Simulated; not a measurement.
The system is Al2O3.

```
CELL_PARAMETERS angstrom
2.39880 1.38495 4.46271
-2.39880 1.38495 4.46271
0.00000 -2.76990 4.46271
ATOMIC_POSITIONS crystal
Al 0.69320 0.69320 0.69320
Al 0.30680 0.30680 0.30680
Al 0.50000 0.50000 0.50000
Al 0.00000 0.00000 0.00000
O 0.10797 0.39604 0.72036
O 0.27964 0.89203 0.60396
O 0.60396 0.27964 0.89203
O 0.39604 0.72036 0.10797
O 0.72036 0.10797 0.39604
O 0.89203 0.60396 0.27964
```

Measurements of this composition are mostly on another form, of space group No. 167.

Base run:

* Program: an electronic-structure code
* Functional: LDA
* Potentials or basis: built-in PAW
* Cutoff: 420 eV (not typed: the program's choice for these potentials)
* k mesh: 7 × 7 × 7
* Occupations: fermi-dirac, width 0.05 eV
* Spin: no spin polarisation

Its results: band gap on the k mesh 5.98 eV, indirect (least direct gap 6.00 eV); pressure -3.9 GPa; largest force 0.070 eV/Å.

Problem. After a change of settings the same cell gave: band gap on the k mesh 6.94 eV, indirect (least direct gap 6.95 eV); pressure 0.8 GPa; largest force 0.043 eV/Å. Which change was it?
A. functional from LDA to PBE; k mesh from 7 × 7 × 7 to 2 × 2 × 2
B. functional from LDA to r2SCAN; cutoff from 420 eV (not typed: the program's choice for these potentials) to 500 eV (not typed: the program's choice for these potentials)
C. functional from LDA to PBE; k mesh from 7 × 7 × 7 to 3 × 3 × 3
D. functional from LDA to PBE; cutoff from 420 eV (not typed: the program's choice for these potentials) to 250 eV

Solution. B.

r2SCAN gives the wider gap, since meta-GGAs in the generalised Kohn-Sham scheme recover part of the derivative discontinuity.

Caveats: the PAW data sets come from PBE, with cores solved anew for the run's functional, which leaves a small shift of forces and pressure.

Wall time of the runs with 10 atoms in the input: PBE single point (3 runs), 0.47 to 2.3 s each; LDA band structure, 16 s; r2SCAN band structure, 26 s. They ran on 4 threads of Arm Neoverse N1 or Arm Neoverse V1. Launch command: `dft run input.yaml --threads 4 --pin off --max-ram 11264MiB --backend cpu --events-out ev --progress --plain --runs-dir out`. This isn't a like-for-like benchmark. The hosts were shared, so the times are rough. The program was a development build.
